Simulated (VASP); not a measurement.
# MoIr: single point with PBE

MoIr:

```
Ir Mo
1.0
     4.42900    0.00000    0.00000
     0.00000    2.75200    0.00000
     0.00000    0.00000    4.80400
Ir Mo
2 2
Cartesian
  3.3218 1.3760 1.5997
  1.1073 1.3760 3.2043
  3.3218 0.0000 4.0017
  1.1073 0.0000 0.8023
```

```json
{"Program": "VASP 6.6.1", "Task": "single point", "Functional": "PBE", "Potentials or basis": "VASP PAW PBE potentials, release 64 (Ir, Mo_sv)", "Cutoff": "520 eV", "k mesh": "6 × 10 × 6", "Occupations": "fermi-dirac, width 0.05 eV", "Spin": "no spin polarisation"}
```

| Quantity | Value |
| --- | --- |
| Pressure | 7.6 GPa |
| Largest force | 0.664 eV/Å |
| Band gap on the k mesh | none (metal or under the smearing width) |

Forces on the atoms (eV/Å):
```
Ir   0.000  0.000 -0.664
Ir   0.000  0.000  0.664
Mo   0.000  0.000 -0.128
Mo   0.000  0.000  0.128
```

Stress tensor (GPa, compression positive):
```
7.18 0.00 0.00
0.00 7.32 0.00
0.00 0.00 8.26
```

Levels at points of the mesh, in eV from the Fermi level:
```tsv
k point	band 20	band 21	band 22	band 23	band 24	band 25	band 26	band 27
(0.00, 0.00, 0.00)	-1.30	-1.13	-0.98	-0.85	-0.42	1.01	2.49	2.60
(0.50, 0.00, 0.00)	-1.93	-0.82	-0.82	0.77	0.77	1.60	1.60	2.07
(0.00, 0.50, 0.00)	-1.25	-1.12	-0.80	-0.09	1.44	2.00	2.17	3.35
(0.50, 0.50, 0.00)	-1.89	-1.30	-1.30	0.00	0.00	2.02	2.02	3.56
(0.00, 0.00, 0.50)	-1.59	-1.23	-1.08	-0.81	-0.78	-0.72	0.92	1.27
(0.50, 0.00, 0.50)	-1.69	-1.61	-1.61	-0.82	-0.82	1.34	1.34	1.75
(0.00, 0.50, 0.50)	-1.13	-0.97	-0.38	1.93	2.25	2.38	3.43	3.70
(0.50, 0.50, 0.50)	0.28	0.48	0.48	1.25	1.25	2.14	2.14	3.46
```

Wall time 3.3 min on 1 thread of AMD EPYC 7R43 64-Core Processor (Zen 3) (shared host), peak memory 0.23 GiB.

The run has no spin-orbit coupling, so splittings on Ir are missing.
